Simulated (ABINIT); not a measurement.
A run of ABINIT 10.8.3 (patched build) is set up as follows.

The input run.abi:

```
ndtset 2

pp_dirpath "./"
pseudos "S.GGA_PBE-JTH.xml, Li.GGA_PBE-JTH.xml"

acell 7.6018588769 7.6018588769 7.6018588769
rprim
     0.0000000000     0.7071067812     0.7071067812
     0.7071067812     0.0000000000     0.7071067812
     0.7071067812     0.7071067812     0.0000000000
ntypat 2
znucl 16 3
natom 3
typat 1 2 2
xcart
     0.0000000000     0.0000000000     0.0000000000
     8.0629889422     8.0629889422     8.0629889422
     2.6876629807     2.6876629807     2.6876629807

ecut 20.0
pawecutdg 40.0

ixc -109134

occopt 3
tsmear 0.05 eV

nstep 100

iomode 3
prtwf 0
prteig 0
prtebands 0
enunit 1
prtden1 1

kptopt1 1
ngkpt1 8 8 8
nshiftk1 1
shiftk1 0.0 0.0 0.0
nband1 10
tolvrs1 1.0e-9

iscf2 -2
getden2 1
nband2 16
nbdbuf2 4
tolwfr2 1.0e-11
kptopt2 -9
ndivsm2 6
prteig2 1
kptbounds2
     0.0000000000     0.0000000000     0.0000000000
     0.5000000000     0.0000000000     0.5000000000
     0.5000000000     0.2500000000     0.7500000000
     0.3750000000     0.3750000000     0.7500000000
     0.0000000000     0.0000000000     0.0000000000
     0.5000000000     0.5000000000     0.5000000000
     0.6250000000     0.2500000000     0.6250000000
     0.5000000000     0.2500000000     0.7500000000
     0.5000000000     0.5000000000     0.5000000000
     0.3750000000     0.3750000000     0.7500000000
```

Potentials or basis: JTH PAW PBE v2.0.

The run is started by

```sh
$ abinit run.abi > log 2>&1
```

What does it give for the pressure?

0.0 GPa.

Estimate the band gap on the k mesh.

3.39 eV, indirect (least direct gap 4.27 eV).

Levels at the corners of the path, in eV from the valence-band top:
```csv
point,band 3,band 4,band 5,band 6,band 7,band 8,band 9,band 10
Γ,-11.04,0.00,0.00,0.00,4.27,6.23,6.23,6.23
X,-10.48,-2.18,-1.43,-1.43,3.39,7.09,11.13,11.13
W,-10.47,-1.83,-1.83,-1.77,5.49,7.30,8.89,8.89
K,-10.48,-2.08,-1.98,-1.15,4.60,8.05,9.50,9.59
Γ,-11.04,0.00,0.00,0.00,4.27,6.23,6.23,6.23
L,-10.60,-2.89,-0.51,-0.51,6.11,6.58,6.58,8.43
U,-10.48,-2.08,-1.98,-1.15,4.60,8.05,9.50,9.59
W,-10.47,-1.83,-1.83,-1.77,5.49,7.30,8.89,8.89
L,-10.60,-2.89,-0.51,-0.51,6.11,6.58,6.58,8.43
K,-10.48,-2.08,-1.98,-1.15,4.60,8.05,9.50,9.59
```

Caveat: the PAW data sets were made with another functional, which shifts forces and pressure a little. PW91 gaps usually lie below the measured ones, often by a third to a half.

Time and hardware: the PW91 band structure behind this (3 atoms in its input) needed 51 s of wall time on one thread of Arm Neoverse V1. The host was shared with other jobs.
